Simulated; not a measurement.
Ga3Pt2: computed properties

The calculation used DFT r2SCAN, scalar-relativistic, plane waves, PAW.

Settings: cutoff 500 eV, Γ-centred mesh 12×12×8 on the computed 5-atom cell, Gaussian smearing of 0.10 eV; no spin polarisation.

The structure is relaxed at this level of theory with its symmetry kept. Whether it is the stable form of this composition wasn't checked.

```cif
data_structure
_symmetry_space_group_name_H-M 'P 1'
_symmetry_Int_Tables_number 1
_cell_length_a 4.2380
_cell_length_b 4.2380
_cell_length_c 5.2601
_cell_angle_alpha 90.000
_cell_angle_beta 90.000
_cell_angle_gamma 120.000
_cell_volume 81.82
loop_
_atom_site_label
_atom_site_type_symbol
_atom_site_fract_x
_atom_site_fract_y
_atom_site_fract_z
_atom_site_occupancy
Ga1 Ga 0.00000 0.00000 0.00000 1
Ga2 Ga 0.33333 0.66667 0.64349 1
Ga3 Ga 0.66667 0.33333 0.35651 1
Pt1 Pt 0.33333 0.66667 0.16692 1
Pt2 Pt 0.66667 0.33333 0.83308 1
```

| Property | Result |
| --- | --- |
| Space group | P-3m1 (No. 164) |
| Volume per atom | 16.36 Å³ |
| Formation energy from the elements' standard states (uncorrected) | -0.641 eV/atom |
| Generalised Kohn–Sham band gap | none (metal) |
| Density of states at the Fermi level | 1.32 states/eV per cell |
| Löwdin character within 0.5 eV of the Fermi level | Ga 4p 41 %, Pt 5d 28 %, Ga 4s 23 %, unprojected 5 % |
| Bulk modulus | 151 GPa |
| Its pressure derivative | 5.4 |
| Bader charges (e) | Ga (1 in the cell) 0.76, Ga (2 in the cell) 0.76, Pt (2 in the cell) -1.14 |

Spin-orbit coupling is left out, which matters for the bands of heavy elements.

Run times: 11 of the runs behind this took 7.5 s to 8.1 min of wall time each (median 69 s), on one thread of AMD EPYC 9R45 (Zen 5) or Arm Neoverse V1 (where recorded). For example: r2SCAN fixed-volume relaxation (7 runs), 48 s to 2.7 min each; r2SCAN single point, 95 s; r2SCAN cell relaxation, 8.1 min. The times give a sense of scale, and aren't a controlled comparison. Some hosts were shared with other jobs. The program was a development build.
